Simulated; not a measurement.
# ZnS with Br replacing S: Gradients around a point defect

Defect: Br replacing S, cell charge +1, 32 atoms; a supercell of ZnS (wurtzite type, P6_3mc) built from an entry of the Crystallography Open Database (COD), with all atoms left at the host's positions.

Space group P3m1 (No. 156); a = 7.6220, c = 12.4680 Å, γ = 120.00°.

| site | Wyckoff | site symmetry | x | y | z |
| --- | --- | --- | --- | --- | --- |
| Zn1 | 1a | 3m. | 0.0000 | 0.0000 | 0.0000 |
| Zn2 | 1a | 3m. | 0.0000 | 0.0000 | 0.5000 |
| Zn3 | 3d | .m. | 0.0000 | 0.5000 | 0.0000 |
| Zn4 | 3d | .m. | 0.0000 | 0.5000 | 0.5000 |
| Zn9 | 3d | .m. | 0.1667 | 0.8333 | 0.2500 |
| Zn10 | 3d | .m. | 0.1667 | 0.8333 | 0.7500 |
| Zn15 | 1c | 3m. | 0.6667 | 0.3333 | 0.2500 |
| Zn16 | 1c | 3m. | 0.6667 | 0.3333 | 0.7500 |
| Br | 1a | 3m. | 0.0000 | 0.0000 | 0.1925 |
| S18 | 1a | 3m. | 0.0000 | 0.0000 | 0.6925 |
| S19 | 3d | .m. | 0.0000 | 0.5000 | 0.1925 |
| S20 | 3d | .m. | 0.0000 | 0.5000 | 0.6925 |
| S25 | 3d | .m. | 0.1667 | 0.8333 | 0.4425 |
| S26 | 3d | .m. | 0.1667 | 0.8333 | 0.9425 |
| S31 | 1c | 3m. | 0.6667 | 0.3333 | 0.4425 |
| S32 | 1c | 3m. | 0.6667 | 0.3333 | 0.9425 |

One atom of each set is listed.

Level of theory: DFT, PBE, plane waves and PAW, scalar-relativistic, 420 eV cutoff, Γ-centred 3×3×2 k-points, Fermi–Dirac smearing 0.01 eV, cell charge +1.

C_Q = eQV_zz/h, which is 24.18 MHz for Q = 1 b and V_zz = 10²¹ V/m²; η = (V_xx − V_yy)/V_zz.

Moments used: Q(79Br) = 308.7 mb; Q(67Zn) = 122.0 mb; Q(33S) = -69.40 mb.

The last gradient column comes from a run on the pure host: its own cell of 4 atoms at the same lattice, PBE, 10×10×6 k-points, atoms as given. Small differences can come from the two k-meshes. The host run has forces up to 0.3 eV/Å, so its positions are off equilibrium and its gradients hang on them.

(1) What gradients do the nuclei at and around the defect feel?

Answers

(1) The run is not spin-polarised.

```json
{"site": "Br", "atoms alike": "1", "distance (Å)": "0.00", "V_zz (10²¹ V/m²)": "-4.19", "η": "0.00", "C_Q (MHz)": "-31.2", "V_zz (η) in the pure host": "S -0.62 (0.00)"}
{"site": "Zn9", "atoms alike": "3", "distance (Å)": "2.31", "V_zz (10²¹ V/m²)": "3.88", "η": "0.32", "C_Q (MHz)": "11.4", "V_zz (η) in the pure host": "1.82 (0.00)"}
{"site": "Zn1", "atoms alike": "1", "distance (Å)": "2.40", "V_zz (10²¹ V/m²)": "6.67", "η": "0.00", "C_Q (MHz)": "19.7", "V_zz (η) in the pure host": "1.82 (0.00)"}
{"site": "S19", "atoms alike": "3", "distance (Å)": "3.81", "V_zz (10²¹ V/m²)": "2.96", "η": "0.68", "C_Q (MHz)": "-4.96", "V_zz (η) in the pure host": "-0.62 (0.00)"}
{"site": "S25", "atoms alike": "3", "distance (Å)": "3.82", "V_zz (10²¹ V/m²)": "1.57", "η": "0.21", "C_Q (MHz)": "-2.63", "V_zz (η) in the pure host": "-0.62 (0.00)"}
{"site": "S26", "atoms alike": "3", "distance (Å)": "3.82", "V_zz (10²¹ V/m²)": "1.64", "η": "0.55", "C_Q (MHz)": "-2.74", "V_zz (η) in the pure host": "-0.62 (0.00)"}
{"site": "Zn16", "atoms alike": "1", "distance (Å)": "7.06", "V_zz (10²¹ V/m²)": "2.15", "η": "0.00", "C_Q (MHz)": "6.35", "V_zz (η) in the pure host": "1.82 (0.00)"}
{"site": "S20", "atoms alike": "3", "distance (Å)": "7.31", "V_zz (10²¹ V/m²)": "-0.10", "η": "0.12", "C_Q (MHz)": "0.176", "V_zz (η) in the pure host": "-0.62 (0.00)"}
```

The nearest sites are listed, then the nearest (where missing) and the farthest of each element: 8 of 16 sites, with |V_zz| up to 2.63 on the others.

Against the pure host, among the host's own atoms, the gradient tensor moves most on Zn1 at 2.40 Å, by 4.86 along its most changed direction (V_zz from 1.82 to 6.67); on S20, the farthest listed (7.31 Å), it moves by 0.68. On Zn9, S19, S26 and S20 the largest value lies along another axis than in the host, so the two V_zz can't be compared directly. On S25 the defect's part outweighs the host's, and V_zz turns sign along the same axis.

The impurity has 4 Zn at 2.31–2.40 Å.

The defect repeats with the cell of 32 atoms, so it feels its images. S19, Zn16 and S20 lie about as near to a second image as to the first, so V_zz and η there (zeros too) aren't those beside a lone defect. A uniform background compensates the cell's charge. The neighbours have not yet relaxed around the defect (largest force 2.4 eV/Å), and relaxing can change the values around it severalfold.

Time and hardware: of two timed runs behind this (inputs of 4 to 32 atoms), the shorter needed 22 s of wall time and the longer 1.9 min, on one thread of Arm Neoverse N1 or Arm Neoverse V2. Launch command: `dft run input.yaml --threads 1 --pin off --max-ram 3072MiB --backend cpu --events-out ev --progress --plain --runs-dir out`. The machines were shared, and the program was a development build.
